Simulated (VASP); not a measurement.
Wanted: the native input for a VASP 6.6.1 run.

```
Task                   : single point
Functional             : PBE
Potentials or basis    : VASP PAW PBE potentials, release 54 (V_sv, O)
Cutoff                 : 520 eV
k mesh                 : 10 × 10 × 6
Occupations            : gaussian, width 0.1 eV
Spin                   : collinear spin, ferromagnetic start
Starting moments       : [2.0, 0.0, 0.0] μB
Further INCAR settings : ALGO = Fast; EDIFF = 1e-07; NBANDS = 24
```

The structure of VO2 lies in POSCAR:

```
VO2
2.9432
    0.853518279424     -0.521064487633      0.000000000000
    0.853518279424      0.521064487633      0.000000000000
   -0.527625713509      0.000000000000      1.631975061158
V O
1 2
Direct
    0.0000000000      0.0000000000      0.0000000000
    0.2616710000      0.2616710000      0.7989200000
    0.7383290000      0.7383290000      0.2010800000
```

The cell comes from a database or a generator and needn't be the stable form of this composition.

The input as run:

INCAR

```
SYSTEM = VO2
  PREC = Accurate
  ENCUT = 520
  EDIFF = 1E-7
  ISMEAR = 0
  SIGMA = 0.1
  LREAL = .FALSE.
  LASPH = .TRUE.
  NELM = 150
  ALGO = Fast
  ISIF = 2
  LWAVE = .FALSE.
  LCHARG = .FALSE.
  ISPIN = 2
  MAGMOM = 2 0 0
  LORBIT = 11
  LMAXMIX = 4
  GGA = PE
  NBANDS = 24
```

KPOINTS

```
Automatic mesh
0
G
  10 10 6
  0 0 0
```

Potentials or basis: VASP PAW PBE potentials, release 54 (V_sv, O).

Launch:

```bash
$ cat potpaw_PBE.54/V_sv/POTCAR potpaw_PBE.54/O/POTCAR > POTCAR
$ mpirun -np 1 vasp_std > vasp.out
```

Results of the run:

```
Pressure                                              : -6.6 GPa
Largest force                                         : 0.464 eV/Å
Band gap on the k mesh                                : none (metal or under the smearing width)
Net moment                                            : 1.00 μB per cell
Site moments                                          : V +1.04; O -0.05 μB
Valence electrons inside the program's atomic spheres : V 11.44; O 5.00
```

Caveat: semilocal functionals often make such compounds metallic where correlation or magnetic order opens a gap, which also shifts bond lengths.

It took 5.2 min on 1 thread of Intel(R) Xeon(R) Platinum 8259CL CPU @ 2.50GHz (Skylake/Cascade Lake) (shared host), peak memory 0.34 GiB.
